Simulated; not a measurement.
Runs of the program on NaTiO2. The structure is trigonal, space group R-3m (No. 166). The conventional cell has a = 3.013 Å, b = 3.013 Å, c = 16.197 Å, α = 90.00°, β = 90.00°, γ = 120.00°. Ti (site symmetry -3m) is surrounded by 6 O at 2.07 Å. Around Na (site symmetry -3m) lie 6 O at 2.35 Å. O (site symmetry 3m) is surrounded by 3 Ti at 2.07 Å and 3 Na at 2.35 Å. The cell comes from a database or a generator and needn't be the stable form of this composition.

```csv
task,level,cutoff (eV),points for each segment of the path,gap on the mesh (eV),pressure (GPa),largest force (eV/Å)
single point,r2SCAN0,500,-,none,-6.1,0.27
band structure,HSE03,420,4,none,-3.4,0.20
band structure,HSE06,420,4,none,-3.7,(a)
single point,r2SCANh,500,-,none,-3.8,0.13
single point,HF,420,-,none,-2.5,0.40
single point,PBE0,420,-,none,-3.8,0.20
band structure,HSEsol,420,4,none,-7.8,0.38
single point,PBEsol0,420,-,none,(b),0.38
```

Alike in all rows: potentials or basis built-in PAW; no spin polarisation; cell as given; k mesh 5 × 5 × 5; smearing fermi-dirac 0.05 eV; the mesh is coarse, so values aren't converged.

Fill in the values left out.

(a) 0.21; (b) -8.0.

Caveats: all runs use coarse meshes; an odd number of electrons without spin polarisation forces a metal; a magnetic or distorted state may lie lower; the PAW data sets come from PBE, with cores solved anew for the run's functional, which leaves a small shift of forces and pressure; the thresholds are loose for stress.

A gap of «none» marks a metal or a gap under the smearing width.

Timing: 8 timed runs behind this (inputs of 4 atoms) needed 27 s to 6.2 min of wall time each (median 65 s), on 2 threads of various AMD EPYC, Arm Neoverse and Intel Xeon processors, plus one NVIDIA H100 GPU for 5 of the runs. For example: r2SCANh single point, 27 s on 2 threads; HSEsol band structure, 6.2 min on 2 threads. Each time covers all that its run computed. The hosts were shared, so the times are rough. The program was a development build.
